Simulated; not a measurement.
Runs of the program on SnS2 (Berndtite-2T). The structure is trigonal, space group P-3m1 (No. 164). Conventional cell: a = 3.639 Å, b = 3.639 Å, c = 5.868 Å, α = 90.00°, β = 90.00°, γ = 120.00°. Sn (site symmetry -3m) is surrounded by 6 S at 2.56 Å. S (site symmetry 3m) has 3 Sn at 2.56 Å as nearest neighbours.

```tsv
potentials or basis	cutoff (eV)	basis error allowed	gap on the mesh (eV)	pressure (GPa)	largest force (eV/Å)
all-electron LAPW, scalar-relativistic	218	0.002 eV/atom	1.37	1.2	0.10
all-electron LAPW, non-relativistic	218	0.002 eV/atom	1.85	(a)	0.02
all-electron LAPW, inner shells corrected to Dirac's equation	218	0.002 eV/atom	1.38	1.2	0.10
all-electron PAW datasets made for the crystal	260	-	1.37	1.2	0.10
```

Alike in all rows: task band structure; level PBEsol; no spin polarisation; cell as given; k mesh 8 × 8 × 5; smearing fermi-dirac 0.05 eV.

Question: Estimate the missing entries.

Answer: (a) 1.1.

Caveats: spin-orbit coupling is left out, which moves the levels of the heavy elements; this functional lacks dispersion, which binds the layers, so the pressure and a relaxed spacing across them are unreliable; relativity is left out, which matters for the heavier elements (some runs).

A k mesh can miss the band edges, and the runs leave out spin-orbit coupling on Sn.

The runs don't all hold the same shells in valence.

Run times: 4 timed runs behind this (PBEsol band structure; inputs of 3 atoms) needed 22 to 30 s of wall time each, on 2 threads of Intel Xeon at 2.5 GHz (Skylake/Cascade Lake). Launch command: `dft run input.yaml --threads 2 --pin off --max-ram 8192MiB --backend cpu --events-out ev --progress --plain --runs-dir out`. The hosts were shared, and the program was a development build.
